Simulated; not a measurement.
Input and steps of a relaxation of cell and atoms on InS (started from an entry of an open crystallographic database) (a PAW code, PBEsol). It starts from the PBE minimum.

```yaml
crystal:
  lattice:
    - [4.8510203568, 0.0, 0.0]
    - [0.0, 10.7159680469, 0.0]
    - [0.0, 0.0, 4.0030555197]
  atoms:
    - { symbol: In, position: [0.1209140918, 0.1204248979, 0.0] }
    - { symbol: In, position: [0.8790859082, 0.8795751021, 0.0] }
    - { symbol: In, position: [0.6209140918, 0.3795751021, 0.5] }
    - { symbol: In, position: [0.3790859082, 0.6204248979, 0.5] }
    - { symbol: S, position: [0.9463176549, 0.3444190523, 0.0] }
    - { symbol: S, position: [0.0536823451, 0.6555809477, 0.0] }
    - { symbol: S, position: [0.4463176549, 0.1555809477, 0.5] }
    - { symbol: S, position: [0.5536823451, 0.8444190523, 0.5] }
kpoints:
  mp_grid: { grid: [6, 2, 6] }
hamiltonian:
  xc: pbesol
scf:
  occupations: { method: fermi_dirac, width: 0.02 }
relax:
  f_tol: 0.005
  cell: {}
```

The trajectory has 9 recorded frames, each with positions in Å and forces in eV/Å. The last, and any step after a large change of cell, is solved on a basis re-selected at its cell; pressure is positive in compression.

Step 1: energy 0.0 meV/atom from step 1, largest force component 0.084 eV/Å, pressure -2.75 GPa
```xyz
8
Lattice="4.8510 0.0000 0.0000 0.0000 10.7160 0.0000 0.0000 0.0000 4.0031" Properties=species:S:1:pos:R:3:forces:R:3 pbc="T T T"
In    0.5866    1.2905    0.0000    0.0463    0.0649    0.0000
In    4.2645    9.4255    0.0000   -0.0463   -0.0649    0.0000
In    3.0121    4.0675    2.0015    0.0463   -0.0649    0.0000
In    1.8390    6.6485    2.0015   -0.0463    0.0649    0.0000
S     4.5906    3.6908    0.0000   -0.0842   -0.0646    0.0000
S     0.2604    7.0252    0.0000    0.0842    0.0646    0.0000
S     2.1651    1.6672    2.0015   -0.0842    0.0646    0.0000
S     2.6859    9.0488    2.0015    0.0842   -0.0646    0.0000
```

Step 2: energy -6.3 meV/atom from step 1, largest force component 0.409 eV/Å, pressure +2.22 GPa
```xyz
8
Lattice="4.6476 0.0000 0.0000 0.0000 10.2582 0.0000 0.0000 0.0000 3.8796" Properties=species:S:1:pos:R:3:forces:R:3 pbc="T T T"
In    0.6098    1.1936    0.0000    0.0753    0.4089    0.0000
In    4.0378    9.0646    0.0000   -0.0753   -0.4089    0.0000
In    2.9336    3.9355    1.9398    0.0753   -0.4089    0.0000
In    1.7140    6.3227    1.9398   -0.0753    0.4089    0.0000
S     4.5193    3.5900    0.0000    0.1572   -0.1279    0.0000
S     0.1283    6.6682    0.0000   -0.1572    0.1279    0.0000
S     2.1955    1.5391    1.9398    0.1572    0.1279    0.0000
S     2.4522    8.7191    1.9398   -0.1572   -0.1279    0.0000
```

Step 3: energy -17.9 meV/atom from step 1, largest force component 0.106 eV/Å, pressure +0.03 GPa
```xyz
8
Lattice="4.6415 0.0000 0.0000 0.0000 10.5674 0.0000 0.0000 0.0000 3.8995" Properties=species:S:1:pos:R:3:forces:R:3 pbc="T T T"
In    0.6079    1.2533    0.0000   -0.0578   -0.0656    0.0000
In    4.0336    9.3141    0.0000    0.0578    0.0656    0.0000
In    2.9286    4.0304    1.9497   -0.0578    0.0656    0.0000
In    1.7129    6.5371    1.9497    0.0578   -0.0656    0.0000
S     4.5232    3.6580    0.0000    0.0256    0.1061    0.0000
S     0.1182    6.9095    0.0000   -0.0256   -0.1061    0.0000
S     2.2025    1.6258    1.9497    0.0256   -0.1061    0.0000
S     2.4390    8.9417    1.9497   -0.0256    0.1061    0.0000
```

**Question.** How does the relaxation go on, and where does it end?

**Answer.**
Step 4: energy -20.8 meV/atom from step 1, largest force component 0.104 eV/Å, pressure +0.17 GPa
```xyz
8
Lattice="4.4889 0.0000 0.0000 0.0000 10.6200 0.0000 0.0000 0.0000 3.9348" Properties=species:S:1:pos:R:3:forces:R:3 pbc="T T T"
In    0.5612    1.2703    0.0000   -0.0905   -0.0136    0.0000
In    3.9277    9.3497    0.0000    0.0905    0.0136    0.0000
In    2.8057    4.0397    1.9674   -0.0905    0.0136    0.0000
In    1.6832    6.5804    1.9674    0.0905   -0.0136    0.0000
S     4.3947    3.7066    0.0000    0.1036   -0.0681    0.0000
S     0.0942    6.9134    0.0000   -0.1036    0.0681    0.0000
S     2.1502    1.6034    1.9674    0.1036    0.0681    0.0000
S     2.3387    9.0166    1.9674   -0.1036   -0.0681    0.0000
```

Step 5: energy -21.6 meV/atom from step 1, largest force component 0.085 eV/Å, pressure +0.35 GPa
```xyz
8
Lattice="4.3832 0.0000 0.0000 0.0000 10.6516 0.0000 0.0000 0.0000 3.9429" Properties=species:S:1:pos:R:3:forces:R:3 pbc="T T T"
In    0.5579    1.2684    0.0000   -0.0853    0.0224    0.0000
In    3.8253    9.3833    0.0000    0.0853   -0.0224    0.0000
In    2.7495    4.0575    1.9715   -0.0853   -0.0224    0.0000
In    1.6337    6.5942    1.9715    0.0853    0.0224    0.0000
S     4.3462    3.7225    0.0000    0.0657   -0.0471    0.0000
S     0.0370    6.9291    0.0000   -0.0657    0.0471    0.0000
S     2.1546    1.6033    1.9715    0.0657    0.0471    0.0000
S     2.2286    9.0483    1.9715   -0.0657   -0.0471    0.0000
```

Step 6: energy -22.2 meV/atom from step 1, largest force component 0.029 eV/Å, pressure +0.01 GPa
```xyz
8
Lattice="4.3734 0.0000 0.0000 0.0000 10.7086 0.0000 0.0000 0.0000 3.9458" Properties=species:S:1:pos:R:3:forces:R:3 pbc="T T T"
In    0.5277    1.2833    0.0000   -0.0287    0.0114    0.0000
In    3.8457    9.4253    0.0000    0.0287   -0.0114    0.0000
In    2.7143    4.0710    1.9729   -0.0287   -0.0114    0.0000
In    1.6590    6.6376    1.9729    0.0287    0.0114    0.0000
S     4.3262    3.7395    0.0000    0.0291   -0.0243    0.0000
S     0.0472    6.9691    0.0000   -0.0291    0.0243    0.0000
S     2.1395    1.6148    1.9729    0.0291    0.0243    0.0000
S     2.2339    9.0939    1.9729   -0.0291   -0.0243    0.0000
```

Step 7: energy -22.3 meV/atom from step 1, largest force component 0.007 eV/Å, pressure -0.01 GPa
```xyz
8
Lattice="4.3666 0.0000 0.0000 0.0000 10.6976 0.0000 0.0000 0.0000 3.9498" Properties=species:S:1:pos:R:3:forces:R:3 pbc="T T T"
In    0.5239    1.2834    0.0000    0.0021    0.0065    0.0000
In    3.8428    9.4142    0.0000   -0.0021   -0.0065    0.0000
In    2.7072    4.0654    1.9749    0.0021   -0.0065    0.0000
In    1.6594    6.6322    1.9749   -0.0021    0.0065    0.0000
S     4.3268    3.7367    0.0000   -0.0038    0.0038    0.0000
S     0.0398    6.9609    0.0000    0.0038   -0.0038    0.0000
S     2.1435    1.6121    1.9749   -0.0038   -0.0038    0.0000
S     2.2231    9.0855    1.9749    0.0038    0.0038    0.0000
```

Step 8: energy -22.3 meV/atom from step 1, largest force component 0.002 eV/Å, pressure +0.01 GPa
```xyz
8
Lattice="4.3628 0.0000 0.0000 0.0000 10.6997 0.0000 0.0000 0.0000 3.9503" Properties=species:S:1:pos:R:3:forces:R:3 pbc="T T T"
In    0.5210    1.2850    0.0000   -0.0007   -0.0016    0.0000
In    3.8418    9.4147    0.0000    0.0007    0.0016    0.0000
In    2.7024    4.0649    1.9752   -0.0007    0.0016    0.0000
In    1.6604    6.6348    1.9752    0.0007   -0.0016    0.0000
S     4.3221    3.7383    0.0000    0.0003    0.0013    0.0000
S     0.0407    6.9614    0.0000   -0.0003   -0.0013    0.0000
S     2.1407    1.6116    1.9752    0.0003   -0.0013    0.0000
S     2.2221    9.0881    1.9752   -0.0003    0.0013    0.0000
```

Step 9: energy -21.9 meV/atom from step 1, largest force component 0.002 eV/Å, pressure 0.00 GPa
```xyz
8
Lattice="4.3628 0.0000 0.0000 0.0000 10.6997 0.0000 0.0000 0.0000 3.9503" Properties=species:S:1:pos:R:3:forces:R:3 pbc="T T T"
In    0.5210    1.2850    0.0000   -0.0009   -0.0019    0.0000
In    3.8418    9.4147    0.0000    0.0009    0.0019    0.0000
In    2.7024    4.0649    1.9752   -0.0009    0.0019    0.0000
In    1.6604    6.6348    1.9752    0.0009   -0.0019    0.0000
S     4.3221    3.7383    0.0000    0.0006    0.0014    0.0000
S     0.0407    6.9614    0.0000   -0.0006   -0.0014    0.0000
S     2.1407    1.6116    1.9752    0.0006   -0.0014    0.0000
S     2.2221    9.0881    1.9752   -0.0006    0.0014    0.0000
```

In 8 steps the volume changed by -11.4 %; between the first SCF and the last, each on a basis chosen for its cell, the energy fell by 21.9 meV an atom. Final cell: space group Pnnm (No. 58), orthorhombic; conventional cell a = 4.363 Å, b = 10.700 Å, c = 3.950 Å, 23.05 Å³ an atom. In has 3 S at 2.52–2.58 Å and 1 In at 2.77 Å; S has 3 In at 2.52–2.58 Å.

Command: `dft run input.yaml --threads 4 --pin off --max-ram 7372MiB --backend cpu --events-out ev --progress --plain --runs-dir out`. Wall time 33 s on 4 threads of Intel(R) Xeon(R) Platinum 8488C (Sapphire Rapids), with other jobs on the host, load about 0.3 per core; peak host memory 0.76 GiB.

No spin polarisation and no zero-point or thermal motion.
